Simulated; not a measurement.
The following input was run with an electronic-structure code.

```yaml
crystal:
  lattice:
    - [4.294298748, 0.0, 0.0]
    - [-2.147149374, 3.7189718072, 0.0]
    - [0.0, 0.0, 5.2328]
  atoms:
    - { symbol: In, position: [0.3333333333, 0.6666666667, 0.75] }
    - { symbol: In, position: [0.6666666667, 0.3333333333, 0.25] }
    - { symbol: Cu, position: [0.3333333333, 0.6666666667, 0.25] }
    - { symbol: Cu, position: [0.6666666667, 0.3333333333, 0.75] }
    - { symbol: Cu, position: [0.0, 0.0, 0.0] }
    - { symbol: Cu, position: [0.0, 0.0, 0.5] }
basis:
  ecutwfc: 500
kpoints:
  mp_grid: { grid: [12, 12, 8] }
hamiltonian:
  xc: r2scan
scf:
  occupations: { method: gaussian, width: 0.1 }
output:
  forces: true
  stress: true
  eigenvalues: true
  populations: true
  write_density: true
  write_potential: true
  elf: true
  volumetric_format: npy
```

Launched with
```bash
dft run input.yaml --threads 1 --pin off --max-ram 2560MiB --backend cpu --events-out ev --progress --plain --runs-dir out
```

Computed with DFT r2SCAN, scalar-relativistic, plane waves, PAW.

Part of what the program printed, abridged:

```
Pseudopotentials: kind: paw
Pseudopotential: In, paw, valence charge 13, recommended cutoff 500 eV (meta_gga)
Pseudopotential: Cu, paw, valence charge 19, recommended cutoff 500 eV (meta_gga)
Functional definition: r2SCAN
Crystal: 6 atoms, lattice volume = 83.570 Å³
Basis set: ecut = 500 eV, 2149 PW (Γ), exchange–correlation on 128×128×160 points (64 copies of the dense FFT grid, shifted against one another)
Bands: 62, of which v1, the nominal top of the filled ones, is band 51 counted from 1 (50 counted from 0)
Symmetry: 24 space group operations
Space group: P63/mmc (ITA 194), of the structure as read, at distance tolerance 4.4e-5 Å
k-points: 95 of 1152
Initial density: superposition of atomic densities (neutral atoms: chi_scale 0, normalization atom), corrected by the library's trained network
Initial wavefunctions: pseudopotential atomic-orbital guess
Functional: x = r2scan, c = r2scan; τ floored in thin density (d = 2e-4 eV/Å³)
SCF iter   1: F=—  HF=-37748.126367 eV  |F-HF|=—  |Δ(HF+E_count)|=         —  Δρ=3.29e-2  dr2=5.39e-1  dr2_τ=1.70e-2  ethr=1.77e-3  ⟨swp⟩=5.8  Hψ=21125  notcnv=0  defer=70
SCF iter   2: F=—  HF=-37748.094348 eV  |F-HF|=—  |Δ(HF+E_count)|=   3.20e-2  Δρ=1.30e-2  dr2=5.84e-2  dr2_τ=4.72e-3  ethr=5.28e-4  ⟨swp⟩=2.0  Hψ=9598  notcnv=0  defer=439
SCF iter   3: F=—  HF=-37748.053646 eV  |F-HF|=—  |Δ(HF+E_count)|=   4.07e-2  Δρ=7.51e-3  dr2=3.64e-2  dr2_τ=2.15e-4  ethr=5.72e-5  ⟨swp⟩=2.0  Hψ=10874  notcnv=0  defer=439
SCF iter   4: F=—  HF=-37748.045732 eV  |F-HF|=—  |Δ(HF+E_count)|=   7.91e-3  Δρ=2.94e-3  dr2=4.89e-3  dr2_τ=4.55e-5  ethr=3.57e-5  ⟨swp⟩=1.8  Hψ=8036  notcnv=0  defer=439
SCF iter   5: F=—  HF=-37748.044708 eV  |F-HF|=—  |Δ(HF+E_count)|=   1.02e-3  Δρ=1.06e-3  dr2=4.47e-4  dr2_τ=9.81e-6  ethr=4.79e-6  ⟨swp⟩=2.0  Hψ=7628  notcnv=0  defer=439
SCF iter   6: F=—  HF=-37748.045539 eV  |F-HF|=—  |Δ(HF+E_count)|=   8.31e-4  Δρ=4.89e-4  dr2=1.22e-4  dr2_τ=1.62e-6  ethr=4.39e-7  ⟨swp⟩=2.0  Hψ=10280  notcnv=0  defer=439
SCF iter   7: F=—  HF=-37748.045638 eV  |F-HF|=—  |Δ(HF+E_count)|=   9.87e-5  Δρ=1.39e-4  dr2=2.66e-5  dr2_τ=1.24e-7  ethr=1.20e-7  ⟨swp⟩=2.0  Hψ=10219  notcnv=0  defer=439
SCF iter   8: F=—  HF=-37748.045636 eV  |F-HF|=—  |Δ(HF+E_count)|=   1.76e-6  Δρ=3.62e-5  dr2=2.08e-6  dr2_τ=1.47e-8  ethr=2.61e-8  ⟨swp⟩=2.1  Hψ=7881  notcnv=0  defer=439
SCF iter   9: F=—  HF=-37748.045636 eV  |F-HF|=—  |Δ(HF+E_count)|=   3.72e-7  Δρ=1.67e-5  dr2=1.79e-7  dr2_τ=1.86e-9  ethr=2.04e-9  ⟨swp⟩=2.0  Hψ=8646  notcnv=0  defer=439
SCF iter  10: F=-37748.045636 eV  HF=-37748.045636 eV  |F-HF|=2.26e-8  |Δ(HF+E_count)|=   1.69e-8  Δρ=5.94e-6  dr2=1.97e-8  dr2_τ=1.50e-10  ethr=9.80e-11  ⟨swp⟩=12.1  Hψ=40068  notcnv=0
SCF 1 converged in 10 iterations: F = -37748.045636 eV  dr2 = 1.97e-8
SCF converged after 10 iterations
Free energy (F): -37748.045636 eV
Harris-Foulkes:  -37748.045636 eV  (|F-HF|=2.26e-8)
Internal energy: -37748.038079 eV  (E = F + TS)
E sigma→0 (E₀):  -37748.041857 eV
Entropy (-TS):   -0.007557 eV (-1.259 meV/atom)
Fermi energy:    16.797591 eV
--- Per-component energies (eV) ---
  E_band       = -1495.746805
  E_kinetic    = 1693.878586
  E_local      = -19243.207680  (includes V_loc(G=0)·N_el)
  E_nonlocal   = 2328.321656
  E_hartree    = 8501.051217
  E_xc         = -739.923019
  E_vxc        = -716.634564  (∫ρ·V_xc dr)
  E_paw        = -15092.634767  (= ΣΔE_a)
  E_vpaw       = -2611.275967  (= ΣTr[D̂ρ^β])
  E_aug_tail   = 0.000589  (compensation charges beyond the density's cutoff)
  E_vtau       = 51.064455  (kinetic-family band-sum trace: ∫τ·v_τ [+ j·A + Jᵃ·Aᵃ] dr)
  E_ewald      = -15196.251321
  E_core_change = 0.726660  (= ΣΔE_core)
  E_smearing   = -0.007557  (= −TS)
--- Forces (eV/Å), atoms counted from 1 ---
  atom   1  In     0.00000000     0.00000000     0.00000000
  atom   2  In     0.00000000     0.00000000     0.00000000
  atom   3  Cu     0.00000000     0.00000000     0.00000000
  atom   4  Cu     0.00000000     0.00000000     0.00000000
  atom   5  Cu     0.00000000     0.00000000     0.00000000
  atom   6  Cu     0.00000000     0.00000000     0.00000000
--- Stress (GPa, compression-positive) ---
       10.425453       0.000000       0.000000
        0.000000      10.425453       0.000000
        0.000000       0.000000       6.189737
  P = ⅓ Tr σ = 9.0135 GPa (90.135 kbar)
--- Band table (eV; the first three rows and the last of 95) ---
  k-point 0: bands = ["-100.6234", "-100.6233", "-100.2747", "-100.2714", "-56.4596", "-56.4596", "-56.4596", "-56.4596", "-56.4527", "-56.4519", "-56.1120", "-56.1080", "-56.1080", "-56.1044", "-56.1044", "-56.0682", "1.0197", "1.1425", "1.1425", "1.1507", "1.1717", "1.1717", "1.1821", "1.1821", "1.3633", "1.3633", "5.1385", "10.1188", "10.9882", "11.7236", "11.7236", "12.2762", "12.3003", "12.3003", "12.3703", "12.3703", "12.6696", "12.6696", "12.9961", "12.9961", "13.2458", "13.5736", "13.5736", "13.6885", "13.6885", "13.9702", "13.9702", "14.2453", "14.9310", "18.5448", "18.5448", "18.7956", "18.7956", "19.4647", "20.2481", "21.6993", "22.1351", "22.1351", "23.9299", "23.9299", "23.9835" ...
  k-point 1: bands = ["-100.6234", "-100.6233", "-100.2745", "-100.2715", "-56.4596", "-56.4596", "-56.4596", "-56.4596", "-56.4527", "-56.4519", "-56.1103", "-56.1078", "-56.1078", "-56.1046", "-56.1046", "-56.0698", "1.0295", "1.1261", "1.1261", "1.1513", "1.1750", "1.1750", "1.1974", "1.1974", "1.3621", "1.3621", "5.2357", "9.4825", "11.3763", "11.7313", "11.7313", "12.2151", "12.2151", "12.3037", "12.4299", "12.4299", "12.6264", "12.6264", "13.0730", "13.0730", "13.2188", "13.5788", "13.5788", "13.6765", "13.6765", "13.9479", "13.9479", "14.0641", "15.5002", "18.6270", "18.6270", "18.9108", "18.9108", "19.5042", "20.2864", "21.5002", "21.8530", "21.8530", "23.3248", "23.3248", "23.4121", ...
  k-point 2: bands = ["-100.6234", "-100.6233", "-100.2742", "-100.2719", "-56.4596", "-56.4596", "-56.4596", "-56.4596", "-56.4526", "-56.4521", "-56.1075", "-56.1075", "-56.1056", "-56.1049", "-56.1049", "-56.0746", "1.0555", "1.1116", "1.1116", "1.1502", "1.1572", "1.1572", "1.2381", "1.2381", "1.3561", "1.3561", "5.5276", "8.4877", "11.7559", "11.7559", "11.7694", "12.0923", "12.0923", "12.3576", "12.4832", "12.4832", "12.5644", "12.5644", "13.1713", "13.2274", "13.2274", "13.5960", "13.5960", "13.6429", "13.6429", "13.8259", "13.8852", "13.8852", "16.7636", "18.8722", "18.8722", "19.2468", "19.2468", "19.6271", "20.3888", "21.0748", "21.2147", "21.2147", "22.3199", "22.3199", "22.5218", ...
  k-point 94: bands = ["-100.6233", "-100.6233", "-100.2730", "-100.2730", "-56.4598", "-56.4598", "-56.4595", "-56.4595", "-56.4525", "-56.4525", "-56.1064", "-56.1064", "-56.1060", "-56.1060", "-56.0900", "-56.0900", "1.1352", "1.1352", "1.1713", "1.1713", "1.1892", "1.1892", "1.2245", "1.2245", "1.2706", "1.2706", "9.5171", "9.5171", "10.4704", "10.4704", "11.2059", "11.2059", "12.3124", "12.3124", "12.6420", "12.6420", "12.6930", "12.6930", "12.8236", "12.8236", "13.2049", "13.2049", "13.4186", "13.4186", "13.6095", "13.6095", "13.7998", "13.7998", "14.0464", "14.0464", "14.4872", "14.4872", "23.4511", "23.4511", "23.9815", "23.9815", "24.0086", "24.0086", "24.7022", "24.7022", "24.9960" ...
--- Löwdin populations: 6 sites ---
  site symbol q [e]
     0     In     14.0313
     1     In     14.0313
     2     Cu     18.3687
     3     Cu     18.3687
     4     Cu     18.3707
     5     Cu     18.3707
  spilling = 0.004495 (of n_electrons = 102.000000)
```

The calculation finished and met its thresholds.

The run took 56 s on 1 thread of Intel(R) Xeon(R) Platinum 8259CL CPU @ 2.50GHz (Skylake/Cascade Lake), on a shared host, peak memory 0.91 GiB.